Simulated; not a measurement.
Crystal: TePt.

```
Pt Te
1.0
     1.98157    1.14406    6.66103
    -1.98157    1.14406    6.66103
     0.00000   -2.28812    6.66103
Pt Te
2 2
Direct
  0.12967 0.12967 0.12967
  0.87033 0.87033 0.87033
  0.40200 0.40200 0.40200
  0.59800 0.59800 0.59800
```

Program: an electronic-structure code. Alike in all runs: task single point; level r2SCAN0 form with a typed share of exact exchange; potentials or basis built-in PAW; no spin polarisation; cell as given; k mesh 5 × 5 × 5; cutoff (eV) 500; smearing fermi-dirac 0.05 eV; the mesh is coarse, so values aren't converged.

Order these runs on this cell by their pressure, lowest first.
A. share of exact exchange 0.35
B. share of exact exchange 0.15
C. share of exact exchange 0.5
D. share of exact exchange 0

C (-4.0 GPa), A (-2.1 GPa), B (0.5 GPa), D (2.5 GPa).

Caveats: all runs use coarse meshes; the PAW data sets come from PBE, with cores solved anew for the run's functional, which leaves a small shift of forces and pressure; the thresholds are loose for stress (some runs).

Timing: 4 timed runs behind this (inputs of 4 atoms) took 5.7 s to 2.6 min of wall time each, on 2 threads of AMD EPYC 7R43 (Zen 3). Launch command: `dft run input.yaml --threads 2 --pin off --max-ram 5632MiB --backend cpu --events-out ev --progress --plain --runs-dir out`. The hosts were shared, and the program was a development build.
